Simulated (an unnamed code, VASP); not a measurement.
## Li in VASP and in the unnamed code

```
CELL_PARAMETERS angstrom
-1.75465 1.75465 1.75465
1.75465 -1.75465 1.75465
1.75465 1.75465 -1.75465
ATOMIC_POSITIONS crystal
Li 0.00000 0.00000 0.00000
```

Alike in both runs: task relaxation of cell and atoms; functional PBE; dispersion D3(BJ); k mesh 11 × 11 × 11; occupations fermi-dirac, width 0.05 eV; no spin polarisation.

|  | VASP | unnamed code |
| --- | --- | --- |
| version | VASP 6.6.1 | unnamed code |
| potentials or method | VASP PAW PBE potentials, release 64 (Li_sv) | unnamed-code PAW |
| plane-wave cutoff (eV) | 600 | 420 |
| valence electrons in the cell | 3 | 3 |

VASP gave:

* gap on the k mesh at the Fermi level, each at its own relaxed structure (eV): none
* relaxed volume (Å³/atom): 18.00
* relaxed cell length with the largest relative difference (Å): 2.859
* energy change over the relaxation (meV/atom): -26

What did the unnamed code give for the same quantities?

gap on the k mesh at the Fermi level, each at its own relaxed structure (eV): none; relaxed volume (Å³/atom): 18.36; relaxed cell length with the largest relative difference (Å): 2.879; energy change over the relaxation (meV/atom): -23.

A gap of «none» marks a metal or a gap that the smearing closes.

Caveats: the volume moved by over 15 %; pairwise dispersion overbinds metals, which lowers pressure and volume; the cutoff is under 1.25 times the usual one of these potentials, so pressure, stress and relaxed cells hold a basis-set (Pulay) error (VASP); the volume moved by -17 % from the deposited cell, more than functionals usually miss (VASP); the plane-wave basis is chosen anew once the cell has moved, so the energies of steps on either side of that aren't comparable (unnamed code); the volume moved by -15 % from the deposited cell, more than functionals usually miss (unnamed code).

Cost of the runs:

|  | VASP | unnamed code |
| --- | --- | --- |
| wall time | not given | 1.5 s |
| run on | 1 core | 2 threads |
| processor | AMD EPYC 7R13 (Zen 3) | Arm Neoverse V1 |
| launch command | `mpirun -np 1 vasp_std > vasp.out` | `dft run input.yaml --threads 2 --pin off --max-ram 5120MiB --backend cpu --events-out ev --progress --plain --runs-dir out` |

Each time is that of a single run on a host shared with other jobs, which can slow it. The unnamed code's time covers its whole relaxation, of 5 steps. The unnamed code was a development build.
